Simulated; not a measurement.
**Cost of a DFT run on Zn3P2S8**

```yaml
crystal:
  lattice:
    - [7.905616, 0.0, 0.0]
    - [0.0, 7.905616, 0.0]
    - [0.0, 0.0, 9.201905]
  atoms:
    - { symbol: Zn, position: [0.5, 0.0, 0.481876] }
    - { symbol: Zn, position: [0.0, 0.5, 0.518124] }
    - { symbol: Zn, position: [0.5, 0.0, 0.018124] }
    - { symbol: Zn, position: [0.0, 0.5, 0.981876] }
    - { symbol: Zn, position: [0.5, 0.5, 0.0] }
    - { symbol: Zn, position: [0.0, 0.0, 0.5] }
    - { symbol: P, position: [0.743432, 0.243432, 0.25] }
    - { symbol: P, position: [0.243432, 0.256568, 0.75] }
    - { symbol: P, position: [0.756568, 0.743432, 0.75] }
    - { symbol: P, position: [0.256568, 0.756568, 0.25] }
    - { symbol: S, position: [0.247754, 0.523117, 0.138382] }
    - { symbol: S, position: [0.523117, 0.752246, 0.861618] }
    - { symbol: S, position: [0.976883, 0.252246, 0.361618] }
    - { symbol: S, position: [0.023117, 0.747754, 0.361618] }
    - { symbol: S, position: [0.747754, 0.976883, 0.638382] }
    - { symbol: S, position: [0.252246, 0.023117, 0.638382] }
    - { symbol: S, position: [0.764305, 0.033468, 0.125419] }
    - { symbol: S, position: [0.033468, 0.235695, 0.874581] }
    - { symbol: S, position: [0.966532, 0.764305, 0.874581] }
    - { symbol: S, position: [0.235695, 0.966532, 0.125419] }
    - { symbol: S, position: [0.533468, 0.264305, 0.374581] }
    - { symbol: S, position: [0.466532, 0.735695, 0.374581] }
    - { symbol: S, position: [0.735695, 0.533468, 0.625419] }
    - { symbol: S, position: [0.264305, 0.466532, 0.625419] }
    - { symbol: S, position: [0.752246, 0.476883, 0.138382] }
    - { symbol: S, position: [0.476883, 0.247754, 0.861618] }
kpoints:
  mp_grid: { grid: [4, 4, 3] }
scf:
  occupations: { method: fermi_dirac, width: 0.02 }
hamiltonian:
  xc: r2scan
  pseudopotentials: { kind: paw }
output:
  forces: true
  stress: true
  populations: true
  efg:
    quadrupole_moments_barn: { Zn: 0.122, S: -0.0694 }
    contact_densities: true
```

```sh
dft run input.yaml --threads 1 --pin off --max-ram 2560MiB --backend cpu --events-out ev --progress --plain --runs-dir out
```

It runs on 1 thread of Arm Neoverse V2 (aarch64; 8 cores open to the job, memory cap 2.5 GiB, no GPU), a shared host with a load of 0.7 a core.

(1) How much time and memory should be set aside?

Answers

(1) About 4.1 min of wall time (4.1 min of CPU time) and 2 GiB. The run holds 188 valence electrons in 120 bands, about 14649 plane waves a k-point and 12 irreducible k-points, and took 9 SCF iterations. Times on a shared host vary by tens of per cent.
